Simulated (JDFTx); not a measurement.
Runs of JDFTx 1.7.0 (patched build) on HgF2. The structure is cubic, space group Fm-3m (No. 225). The conventional cell has a = 5.540 Å, b = 5.540 Å, c = 5.540 Å, α = 90.00°, β = 90.00°, γ = 90.00°. Hg (site symmetry m-3m) is surrounded by 8 F at 2.40 Å. F (site symmetry -43m) has 4 Hg at 2.40 Å as nearest neighbours. 

```csv
task,level,potentials or basis,cell,k mesh,cutoff (eV),further solve for the empty bands,gap on the mesh (eV),pressure (GPa),relaxed volume (Å³/atom)
single point,PBEsol,PseudoDojo-SR-PBEsol-0.4.1-standard with smoothed tails,"atoms moved at random, drawn with an rms of 0.05 Å",8 × 8 × 8,1143,yes,0.77,0.0,-
relaxation of cell and atoms,PBEsol,PseudoDojo-SR-PBEsol-0.4.1-standard with smoothed tails,relaxed,8 × 8 × 8,1143,no,(a),0.0,(c)
single point,PBEsol,PseudoDojo-SR-PBEsol-0.4.1-standard with smoothed tails,as given,8 × 8 × 8,1143,yes,0.80,(b),-
relaxation of cell and atoms,LDA,PseudoDojo-SR-LDA-0.4.1-standard with smoothed tails,relaxed,8 × 8 × 8,1143,no,0.68,0.0,13.47
relaxation of cell and atoms,r2SCAN,SG15-PBE-1.2 with smoothed tails,relaxed,5 × 5 × 5,1361,no,1.32,0.0,14.18
```

Alike in all rows: no spin polarisation; smearing fermi-dirac 0.05 eV.

Question: Fill in the values left out.

Answer: (a) 0.79; (b) -0.4; (c) 14.11.

Caveats: spin-orbit coupling is left out, which moves the levels of the heavy elements; the potentials were made for another functional, which shifts forces and pressure (some runs).

A k mesh can miss the band edges, and the runs leave out spin-orbit coupling on Hg.

Wall times with 3 atoms in the input: PBEsol cell relaxation, 3.1 min on 2 threads; LDA cell relaxation, 3.9 min on 2 threads; PBEsol single point (2 runs), 67 s to 9.8 min each on one thread; r2SCAN cell relaxation, 6.2 min on 2 threads. They ran on various Arm Neoverse and Intel Xeon processors. Launch command of the longest: `jdftx -c 1 -i HgF2.in -o HgF2.out`. This isn't a like-for-like benchmark. The hosts were shared with other jobs, which can slow a run.
